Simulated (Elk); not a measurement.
## Polar Kerr spectrum of CrSe₂ (P-3m1)

```
Cr Se
1.0
     3.52807    0.00000    0.00000
    -1.76403    3.05539    0.00000
     0.00000    0.00000    5.77303
Cr Se
1 2
Cartesian
  0.0000 0.0000 0.0000
  1.7640 1.0185 4.3462
  0.0000 2.0369 1.4268
```

Geometry: a structure from the Materials Project; nothing is relaxed.

Settings: LDA, 8×8×5 k mesh, Fermi–Dirac smearing of 0.1 eV. Elk is version 11.2.3 with local patches, all-electron APW+lo. Site moments are integrated in spheres about the atoms. Seed fields start moments on Cr1↑.

Spin–orbit coupling is on, with moments along z. The ground state is converged again, to looser thresholds, on a 12×12×7 mesh, where the moments are read and the optical conductivity of independent particles is summed with a Lorentzian width of 0.5 eV and a Drude term of the same width. θ + iε = −σxy/(σxx √(1 + 4πiσxx/ω)) for light along z, polarised along x, and the spin magnetisation along +z, which has the majority spins' angular momentum along −z.

Site moments (μB): Cr1 2.32, Se2 -0.14, Se3 -0.14. Cell moment 2.19 μB. Orbital moments in the spheres (μB, signed like the spin moments): Cr1 -0.026, Se2 -0.002, Se3 -0.002.

Question: Where is the Kerr rotation largest under 7 eV, and what does the spectrum look like?

Answer: -0.32° at 1.1 eV.
```
ħω (eV)  rotation θ (°)  ellipticity ε (°)  Re σxx (10¹⁵ s⁻¹)  ω Im σxy (10³⁰ s⁻²)
   0.30          +0.016             +0.064               4.04               -0.016
   0.50          -0.021             +0.152               3.57               -0.020
   0.70          -0.140             +0.195               3.34               +0.003
   0.90          -0.262             +0.138               3.31               +0.049
   1.10          -0.317             +0.017               3.37               +0.107
   1.30          -0.283             -0.108               3.48               +0.154
   1.50          -0.183             -0.176               3.60               +0.162
   1.70          -0.073             -0.161               3.71               +0.119
   1.90          -0.015             -0.082               3.79               +0.053
   2.10          -0.032              0.000               3.83               +0.019
   2.29          -0.095             +0.038               3.82               +0.039
   2.49          -0.160             +0.017               3.84               +0.097
   2.69          -0.184             -0.041               3.91               +0.159
   2.89          -0.165             -0.087               4.02               +0.191
   3.09          -0.134             -0.107               4.10               +0.193
   3.29          -0.108             -0.110               4.13               +0.179
   3.49          -0.090             -0.106               4.11               +0.160
   3.69          -0.078             -0.104               4.05               +0.145
   3.89          -0.064             -0.100               3.95               +0.124
   4.09          -0.052             -0.096               3.82               +0.103
   4.29          -0.033             -0.092               3.69               +0.076
   4.49          -0.005             -0.074               3.56               +0.035
   4.69          +0.017             -0.029               3.46               -0.008
   4.89          +0.007             +0.038               3.36               -0.021
   5.09          -0.053             +0.099               3.25               +0.025
   5.29          -0.148             +0.113               3.13               +0.119
   5.49          -0.237             +0.072               2.99               +0.213
   5.69          -0.291             -0.007               2.85               +0.270
   5.89          -0.299             -0.089               2.73               +0.283
   6.09          -0.287             -0.151               2.63               +0.277
   6.29          -0.274             -0.209               2.58               +0.281
   6.49          -0.245             -0.274               2.57               +0.293
   6.68          -0.189             -0.332               2.62               +0.303
   6.88          -0.115             -0.361               2.70               +0.302
```

Elk makes no search for lower states. An unnamed-code run of the same cell ends with similar spin moments, but no second code checked the orbital moments or the optical spectrum, which moves with the basis, the empty states and the mesh. The magnetic state is the one that this cell and start allow. It needn't be the compound's measured order, which may need a larger cell or be absent.

The Elk run behind this (3 atoms in its input) took 6.4 min of wall time on 2 threads of Arm Neoverse V1. Command: `OMP_NUM_THREADS=2 elk`. The host was shared with other jobs.
